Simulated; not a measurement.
An input and the part of its output that reports the observables at the nuclei.

The cell is a COD entry (perhaps calculated rather than measured).

```yaml
crystal:
  lattice:
    - [-2.0577, 2.21005, 7.7862]
    - [2.0577, -2.21005, 7.7862]
    - [2.0577, 2.21005, -7.7862]
  atoms:
    - { symbol: Si, position: [0.56134, 0.81134, 0.75] }
    - { symbol: Si, position: [0.93866, 0.68866, 0.25] }
    - { symbol: Si, position: [0.81175, 0.06175, 0.75] }
    - { symbol: Si, position: [0.68825, 0.43825, 0.25] }
    - { symbol: O, position: [0.69644, 0.36527, 0.80753] }
    - { symbol: O, position: [0.05774, 0.88891, 0.69247] }
    - { symbol: O, position: [0.80356, 0.61109, 0.66883] }
    - { symbol: O, position: [0.44226, 0.13473, 0.83117] }
    - { symbol: O, position: [0.25, 0.5724, 0.3224] }
    - { symbol: O, position: [0.75, 0.9276, 0.1776] }
    - { symbol: O, position: [0.55307, 0.75, 0.30307] }
    - { symbol: O, position: [0.94693, 0.25, 0.19693] }
kpoints:
  mp_grid: { grid: [7, 7, 7] }
scf:
  occupations: { method: fermi_dirac, width: 0.02 }
hamiltonian:
  xc: pbe
  pseudopotentials: { kind: paw }
output:
  forces: true
  stress: true
  populations: true
  efg: { quadrupole_moments_barn: { O: -0.02558 }, contact_densities: true }
  write_density: true
  write_potential: true
  elf: true
  volumetric_format: npy
```

```sh
dft run input.yaml --threads 1 --pin off --max-ram 3072MiB --backend cpu --events-out ev --progress --plain --runs-dir out
```

Of the output, the block on the nuclei alone is shown; the set-up, the SCF iterations, energies, forces and stress are cut. One atom of each set with nearly equal values is shown.

```
--- PAW observables at the nuclei: V_zz in 10²¹ V/m², potentials from the cell's mean, atoms counted from 1 ---
  atom   1  Si V_zz =    +1.250975   η = 0.7507   by run symmetry: allowed
            electrostatic potential = -1355.574276 V   contact ρ = 12802.102245 e/Å³
  atom   3  Si V_zz =    +4.634375   η = 0.0703   by run symmetry: allowed
            electrostatic potential = -1355.574870 V   contact ρ = 12802.506889 e/Å³
  atom   5  O  V_zz =    +8.889719   η = 0.6408   by run symmetry: allowed   C_q = -5.4985 MHz
            electrostatic potential = -620.087999 V   contact ρ = 2154.920688 e/Å³
  atom   9  O  V_zz =    +8.826013   η = 0.5508   by run symmetry: allowed   C_q = -5.4591 MHz
            electrostatic potential = -620.062701 V   contact ρ = 2154.672133 e/Å³
  atom  11  O  V_zz =    +9.023210   η = 0.8800   by run symmetry: allowed   C_q = -5.5811 MHz
            electrostatic potential = -619.886305 V   contact ρ = 2155.277961 e/Å³
```

Hardware: 1 thread of AMD EPYC 9R45 96-Core Processor (Zen 5) (x86_64; 4 cores open to the job, memory cap 3.0 GiB, no GPU), a shared host with a load of 0.5 a core. Wall time 21 s, CPU time 21 s, peak memory 0.62 GiB.

At this cell the principal stresses reach 6 GPa in size with PBE, which can matter for small gradients. The largest force is 0.6 eV/Å, so the atoms aren't at the calculated equilibrium and relaxing them would move these values.
